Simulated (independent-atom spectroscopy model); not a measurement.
NdNi₂P₂: ion backscattering

Material: NdNi₂P₂, density 7.31 g/cm³ (from a cell in the Crystallography Open Database). Simulated ion backscattering from a thin film (Rutherford cross sections with L'Ecuyer screening, mean atomic weights, no energy loss or resonances); ideal resolution, and atoms about as light as the ion give no peak.

Conditions: 3 MeV ⁷Li ions, scattering angle 165°.

```csv
energy (keV),assignment,relative intensity,kinematic factor,cross section (b/sr)
1212,P,11.5,0.4039,0.272
1871,Ni,42.9,0.6236,1.02
2477,Nd,100.0,0.8258,4.75
```

Q: How do the shares of the listed intensity compare with the atomic fractions?

A: Nd: 64.8 % of the intensity, 20.0 % of the atoms; Ni: 27.8 % of the intensity, 40.0 % of the atoms; P: 7.4 % of the intensity, 40.0 % of the atoms. The Rutherford cross section grows roughly as Z².
